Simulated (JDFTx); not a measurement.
NbRu:

```
Ru Nb
1.0
     3.00000    0.00000    0.00000
     0.00000    3.00000    0.00000
     0.00000    0.00000    3.38000
Ru Nb
1 1
Direct
  0.50000 0.50000 0.50000
  0.00000 0.00000 0.00000
```

* Program: JDFTx 1.7.0 (patched build)
* Task: single point
* Functional: PBE
* Potentials or basis: PseudoDojo-SR-PBE-0.5-standard
* Cutoff: 1143 eV
* Density cutoff: 9143 eV
* k mesh: 9 × 9 × 8
* Occupations: fermi-dirac, width 0.05 eV
* Spin: no spin polarisation

On this cell: pressure 13.4 GPa; largest force under 0.003 eV/Å; band gap on the k mesh none (metal or under the smearing width).

The same run follows on a disturbed copy (atoms moved at random, drawn with an rms of 0.05 Å):

```
Ru Nb
1.0
     3.00000    0.00000    0.00000
     0.00000    3.00000    0.00000
     0.00000    0.00000    3.38000
Ru Nb
1 1
Direct
  0.49761 0.51163 0.51026
  0.98821 0.99685 0.99057
```

Question: What does the disturbed cell give?

Answer: The energy (extrapolated to zero smearing) moves by +8.8 meV/atom; pressure 13.9 GPa; largest force 0.419 eV/Å; band gap on the k mesh none (metal or under the smearing width).

Forces on the atoms (eV/Å):
```
Ru  -0.152 -0.236 -0.311
Nb   0.152  0.236  0.311
```

Stress tensor (GPa, compression positive):
```
14.78  0.05  0.04
 0.05 14.56  0.07
 0.04  0.07 12.49
```

Timing: of two timed runs behind this (PBE single point; inputs of 2 atoms), the shorter took 3.3 min of wall time and the longer 15 min, on one thread of Arm Neoverse V1. Launch command: `jdftx -c 1 -i NbRu.in -o NbRu.out`. The hosts were shared with other jobs.
